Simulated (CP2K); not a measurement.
Crystal: ZrO2.

```xyz
12
Lattice="5.2600 0.0000 0.0000 0.0000 5.0680 0.0000 0.0000 0.0000 5.0770" Properties=species:S:1:pos:R:3 pbc="T T T"
Zr    2.7878    3.7148    1.2692
Zr    2.4722    1.3532    3.8077
Zr    0.1578    1.3532    1.2692
Zr    5.1022    3.7148    3.8077
O     3.8345    2.3465    2.5385
O     1.4255    2.7215    0.0000
O     1.2045    2.7215    2.5385
O     4.0555    2.3465    0.0000
O     4.5289    4.7234    2.0003
O     0.7311    0.3446    4.5388
O     1.8989    0.3446    2.0003
O     3.3611    4.7234    4.5388
```

Measurements of this composition are mostly on another form, of space group No. 14.

Base run:

```yaml
Program: CP2K 2026.2
Functional: PBEsol
Potentials_or_basis: POTENTIAL_UZH Zr GTH-PBE-q12, O GTH-PBE-q6; TZVP-MOLOPT-PBE-GTH basis
Density_cutoff: 8163 eV
k_mesh: 5 × 5 × 5
Occupations: fermi-dirac, width 0.01 eV
Spin: no spin polarisation
```

Its results: band gap on the k mesh 3.84 eV, indirect (least direct gap 4.06 eV); pressure 2.2 GPa; largest force 0.240 eV/Å.

Problem. The run is repeated on the same cell with these changes: functional from PBEsol to PBE; occupations from fermi-dirac, width 0.01 eV to fermi-dirac, width 0.1 eV. What comes out?

Solution. Band gap on the k mesh 3.90 eV, indirect (least direct gap 4.11 eV); pressure 8.4 GPa; largest force 0.277 eV/Å.

Caveats: the basis of atomic orbitals isn't converged, which shifts pressures, moduli and gaps; the potentials were made for another functional, which shifts forces and pressure (some runs).

Wall times with 12 atoms in the input: PBE band structure, 30 s; PBEsol band structure, 31 s. They ran on 8 MPI ranks of AMD EPYC 9R45 (Zen 5). Launch command: `OMP_NUM_THREADS=1 mpirun -n 8 cp2k.psmp -i zro2_bands.inp -o zro2_bands.out`. Each time covers all that its run computed. The hosts were shared, so the times are rough.
